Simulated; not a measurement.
## Equilibrium volume of SrHg by functional

```
CELL_PARAMETERS angstrom
3.95500 0.00000 0.00000
0.00000 3.95500 0.00000
0.00000 0.00000 3.95500
ATOMIC_POSITIONS crystal
Sr 0.50000 0.50000 0.50000
Hg 0.00000 0.00000 0.00000
```

Conventional cell: a = 3.955 Å, b = 3.955 Å, c = 3.955 Å, α = 90.00°, β = 90.00°, γ = 90.00°. Sr (atom 1) is surrounded by 8 Hg at 3.43 Å. Hg (atom 2) has 8 Sr at 3.43 Å as nearest neighbours.

The cell is COD entry 1523313, as deposited and not checked against the literature; nothing was relaxed.

Spin–orbit coupling is left out, though it moves levels of the heavy atoms by tenths of an eV or more.

All-electron LAPW, scalar-relativistic.

Numerical set-up: a Γ-centred 8×8×8 k mesh, Fermi–Dirac smearing of 0.08 eV, basis error target 1 meV/atom, no spin polarisation.

With PBE, a Birch–Murnaghan fit over five volumes gives V0 = 32.29 Å³/atom, B0 = 27.4 GPa and B0′ = 4.99. At the listed cell (30.93 Å³/atom) the functionals give these pressures:

```csv
functional,P (GPa)
PBE,1.31
LDA,-2.64
PBEsol,-0.93
r²SCAN,0.20
```

Taking the stiffness at this cell, B = B0 + B0′P = 33.9 GPa, to hold for all functionals, estimate each one's zero-pressure volume for this shape.

Murnaghan's form from the cell, V0 = V (1 − B0′P/B)^(−1/B0′), gives LDA 28.96, PBEsol 30.15, r²SCAN 31.12 Å³/atom, against 32.29 for PBE; in length, LDA -3.6 %, PBEsol -2.3 %, r²SCAN -1.2 % from PBE. Each functional's own stiffness differs, by 20 to 30 % at times, and the shifts of volume are uncertain by as much.

A second LDA run at V/V(cell) = 0.96 gives -1.46 GPa. Use both LDA points to improve its estimate.

The mean modulus over that step is −ΔP/Δln V = 29 GPa. A Murnaghan curve with the same B0′ through both points has B0 = 39 GPa and V0 = 28.50 Å³/atom, which replaces the first estimate of 28.96.

Timing: 9 timed runs behind this (inputs of 2 atoms) needed 6.4 to 13 s of wall time each (median 7.2 s), on one thread (processor not recorded). Launch command of the longest: `dft run input.yaml --threads 1 --pin off --max-ram 2048MiB --backend cpu --events-out ev --progress --plain --runs-dir out`. The program was a development build.
